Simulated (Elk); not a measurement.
# Ga (C2/c) in Elk: settings compared, part 2 of 2

Elk 11.2.3 (patched build). The steps go on from the part before.

## 3. Band structure, LDA

File elk.in:

```
tasks
  0
  21

xctype
  3

rgkmax
  8.0

gmaxvr
  14.0

lmaxapw
  10

lmaxo
  10

nrmtscf
  1.5

nempty
  8

epspot
  1e-06

epsengy
  1e-05

maxscl
  120

stype
  3

swidth
  0.001837466

tforce
  .true.

plot1d
  7 80
  0.0 0.0 0.0
  -0.2794936799 -0.2794936799 0.0025046701
  -0.2865069778 -0.2865069778 0.4818696886
  -0.2724803819 -0.2724803819 0.5231396517
  0.0 0.0 0.5
  -0.5 0.5 0.5
  -0.7134930222 0.2865069778 0.5181303114

sppath
  './'

avec
  2.61349123036 -7.60898224081 0.00000000000
  2.61349123036 7.60898224081 0.00000000000
  -0.22194359920 0.00000000000 6.29265465895

atoms
  1
  'Ga.in'
  2
  0.1310000000 0.8690000000 0.7500000000   0.000 0.000 0.000
  0.8690000000 0.1310000000 0.2500000000   0.000 0.000 0.000

ngridk
  10 10 8
```

File Ga.in:

```
 'Ga'                                       : spsymb
 'gallium'                                  : spname
  -31.0000                                  : spzn
   127097.2539                              : spmass
  0.359211E-06    2.3800    55.5610    500    : rminsp, rmt, rmaxsp, nrmt
  11                                        : nstsp
   1   0   1   2.00000  T                   : nsp, lsp, ksp, occsp, spcore
   2   0   1   2.00000  T
   2   1   1   2.00000  T
   2   1   2   4.00000  T
   3   0   1   2.00000  T
   3   1   1   2.00000  T
   3   1   2   4.00000  T
   3   2   2   4.00000  F
   3   2   3   6.00000  F
   4   0   1   2.00000  F
   4   1   1   1.00000  F
   1                                        : apword
    0.1500   0  F                           : apwe0, apwdm, apwve
   0                                        : nlx
   4                                        : nlorb
   0   2                                    : lorbl, lorbord
    0.1500   0  F                           : lorbe0, lorbdm, lorbve
    0.1500   1  F
   1   2                                    : lorbl, lorbord
    0.1500   0  F                           : lorbe0, lorbdm, lorbve
    0.1500   1  F
   2   2                                    : lorbl, lorbord
    0.1500   0  F                           : lorbe0, lorbdm, lorbve
    0.1500   1  F
   2   2                                    : lorbl, lorbord
    0.1500   0  F                           : lorbe0, lorbdm, lorbve
   -0.7036   0  T
```

Potentials or basis: APW+lo.

On the command line:

```console
$ OMP_NUM_THREADS=2 elk
```

INFO.OUT:

```text
┌─────────────────────────┐
│ Elk code version 11.2.3 │
└─────────────────────────┘

All units are atomic (Hartree, Bohr, etc.)

┌─────────────────────────────────────────────────┐
│ Ground-state run starting from atomic densities │
└─────────────────────────────────────────────────┘

Lattice vectors :
   2.613491230      -7.608982241       0.000000000
   2.613491230       7.608982241       0.000000000
 -0.2219435992       0.000000000       6.292654659

Reciprocal lattice vectors :
   1.202067417     -0.4128794830      0.4239723671E-01
   1.202067417      0.4128794830      0.4239723671E-01
  -0.000000000       0.000000000      0.9984951738

Unit cell volume      :    250.2715663
Brillouin zone volume :   0.9911242301

Muffin-tin inner radius fraction :   0.1000000000E-01

Nuclei treated as point charges

Species : 1 (Ga)
 parameters loaded from : Ga.in
 name : gallium
 nuclear charge    :   -31.00000000
 electronic charge :    31.00000000
 atomic mass :    127097.2539
 muffin-tin radius :    2.380000000
 number of radial points in muffin-tin :    749
 inner part over the whole radius :   0.9956193875E-02
 number on inner part of muffin-tin    :    535
 approximate nuclear radius :   0.7562051033E-04
 number of mesh points to nuclear radius :    268
 atomic positions (lattice), magnetic fields (Cartesian) :
  1 :   0.13100000  0.36900000  0.25000000    0.00000000  0.00000000  0.00000000
  2 :  -0.13100000 -0.36900000 -0.25000000    0.00000000  0.00000000  0.00000000

Total number of atoms per unit cell :    2
Total muffin-tin volume :    112.9404402
 ratio of muffin-tin to unit cell volume :   0.4512715602

Spin treatment :
 spin-unpolarised

Number of Bravais lattice symmetries :    4
Number of crystal symmetries         :    4
Crystal has inversion symmetry
Real symmetric eigensolver will be used

k-point grid :     10    10     8
k-point offset :    0.000000000       0.000000000       0.000000000
k-point set is reduced with full crystal symmetry group
Total number of k-points :      227
[... 110 lines left out ...]
 correlation                 :     -5.5405598953852
 electron entropic           :    -0.21724936662936E-03
 total energy                :     -3882.9224881110
[... 9 lines left out ...]
Charges :
 core                        :    36.00000000
 valence                     :    26.00000000
 interstitial                :    2.837568955
 muffin-tins (core leakage)
  species : 1 (Ga)
   atom 1                    :    29.58121552     (  0.8993002529E-03)
   atom 2                    :    29.58121552     (  0.8993002529E-03)
 total in muffin-tins        :    59.16243105
 total calculated charge     :    61.99820103
 total charge                :    62.00000000
 error                       :   0.1798967515E-02

RMS change in Kohn-Sham potential (target) :   0.2580073808E-01 (  0.1000000000E-05)
Absolute change in total energy (target)   :   0.2526637552E-01 (  0.1000000000E-04)

[... 13 loops left out; their totals and residuals stand in TOTENERGY.OUT and RMSDVS.OUT ...]

┌──────────────────┐
│ Loop number : 16 │
└──────────────────┘

Energies :
 Fermi                       :     0.21166722775597
 sum of occupied eigenvalues :     -2227.9037343216
 electron kinetic            :      3957.9273762327
 core electron kinetic       :      3688.5818442213
 Coulomb                     :     -7694.9082017751
 Coulomb potential           :     -5992.8954060363
 nuclear-nuclear             :     -549.63499484801
 electron-nuclear            :     -8311.0064604275
 Madelung                    :     -4698.4604987570
 xc potential                :     -192.93570451795
 exchange                    :     -140.13653958927
 correlation                 :     -5.5447318456112
 electron entropic           :    -0.22364959141180E-03
 total energy                :     -3882.6623206269
[... 9 lines left out ...]
Charges :
 core                        :    36.00000000
 valence                     :    26.00000000
 interstitial                :    2.797214747
 muffin-tins (core leakage)
  species : 1 (Ga)
   atom 1                    :    29.60139263     (  0.8571090323E-03)
   atom 2                    :    29.60139263     (  0.8571090323E-03)
 total in muffin-tins        :    59.20278525
 total calculated charge     :    61.99828541
 total charge                :    62.00000000
 error                       :   0.1714591118E-02

RMS change in Kohn-Sham potential (target) :   0.1933506037E-08 (  0.1000000000E-05)
Absolute change in total energy (target)   :   0.3127237051E-05 (  0.1000000000E-04)

Convergence targets achieved

┌──────────────────┐
│ Loop number : 17 │
└──────────────────┘

Energies :
 Fermi                       :     0.21166722567003
 sum of occupied eigenvalues :     -2227.9037344758
 electron kinetic            :      3957.9273760607
 core electron kinetic       :      3688.5818441114
 Coulomb                     :     -7694.9082017397
 Coulomb potential           :     -5992.8954059990
 nuclear-nuclear             :     -549.63499484801
 electron-nuclear            :     -8311.0064603969
 Madelung                    :     -4698.4604987402
 xc potential                :     -192.93570453759
 exchange                    :     -140.13653958916
 correlation                 :     -5.5447318456473
 electron entropic           :    -0.22364959202415E-03
 total energy                :     -3882.6623207633
[... 9 lines left out ...]
Charges :
 core                        :    36.00000000
 valence                     :    26.00000000
 interstitial                :    2.797214746
 muffin-tins (core leakage)
  species : 1 (Ga)
   atom 1                    :    29.60139263     (  0.8571090294E-03)
   atom 2                    :    29.60139263     (  0.8571090294E-03)
 total in muffin-tins        :    59.20278525
 total calculated charge     :    61.99828541
 total charge                :    62.00000000
 error                       :   0.1714591113E-02

┌──────────────────────────────┐
│ Self-consistent loop stopped │
└──────────────────────────────┘

Warning : core states of species 1 leak from the muffin-tin :   0.8571090294E-03

Wrote STATE.OUT

Forces :
 species :    1 (Ga)
  atom :    1
   Hellmann-Feynman          :    -0.00000000    0.15964308    0.00000000
   IBS                       :     0.00000000   -0.16318177   -0.00000000
   total force               :     0.00000000   -0.00353869    0.00000000
   total magnitude           :     0.00353869
  atom :    2
   Hellmann-Feynman          :     0.00000000   -0.15964308   -0.00000000
   IBS                       :    -0.00000000    0.16318177    0.00000000
   total force               :    -0.00000000    0.00353869    0.00000000
   total magnitude           :     0.00353869
```

stdout:

```text
┌─────────────────────────────────┐
│ Elk code version 11.2.3 started │
└─────────────────────────────────┘

┌──────────────────┐
│ Current task : 0 │
└──────────────────┘

Info(findsymcrys): atomic basis shift (lattice) :
   0.000000000      0.5000000000      0.5000000000
See GEOMETRY.OUT for new atomic positions

┌───────────────────┐
│ Current task : 21 │
└───────────────────┘

Info(bandstr):
 Band structure plot written to BAND_Sss_Aaaaa.OUT
 for all species and atoms

 Columns in the file are :
  distance, eigenvalue, total atomic character, l character (l = 0...3)

 Fermi energy is at zero in plot

 Vertex location lines written to BANDLINES.OUT

┌──────────────────┐
│ Elk code stopped │
└──────────────────┘
```

BANDLINES.OUT:

```text
0.000000000      -1.435997519
   0.000000000       2.076727059

  0.6722747996      -1.435997519
  0.6722747996       2.076727059

   1.150621020      -1.435997519
   1.150621020       2.076727059

   1.204793775      -1.435997519
   1.204793775       2.076727059

   1.859873353      -1.435997519
   1.859873353       2.076727059

   2.272752836      -1.435997519
   2.272752836       2.076727059

   2.786018847      -1.435997519
   2.786018847       2.076727059
```

Results:

```yaml
Free_energy: -105652.6241 eV
Largest_force: 0.182 eV/Å
Band_gap_along_the_path: none (metal or under the smearing width)
Density_of_states_at_the_Fermi_level: 0.75 states/eV per cell
```

Forces on the atoms (eV/Å):
```
Ga   0.000 -0.182  0.000
Ga   0.000  0.182  0.000
```

Levels at the corners of the path, in eV from the Fermi level:
```
point  band 11  band 12  band 13  band 14  band 15  band 16
    Γ   -11.22    -2.06    -1.72     1.62     5.55     9.65
    Y    -5.59    -5.10    -3.76     4.07     4.60     6.30
    F    -2.83    -2.64    -1.89    -1.45     0.03     0.56
    H    -2.65    -2.48    -1.97    -1.50     0.42     0.65
    Z    -7.79    -7.79     1.72     1.72     2.43     2.43
    I    -6.05    -6.05    -4.33    -4.33    10.80    10.80
   F1    -2.83    -2.64    -1.89    -1.45     0.03     0.56
```

Caveat: some core charge leaks from the spheres.
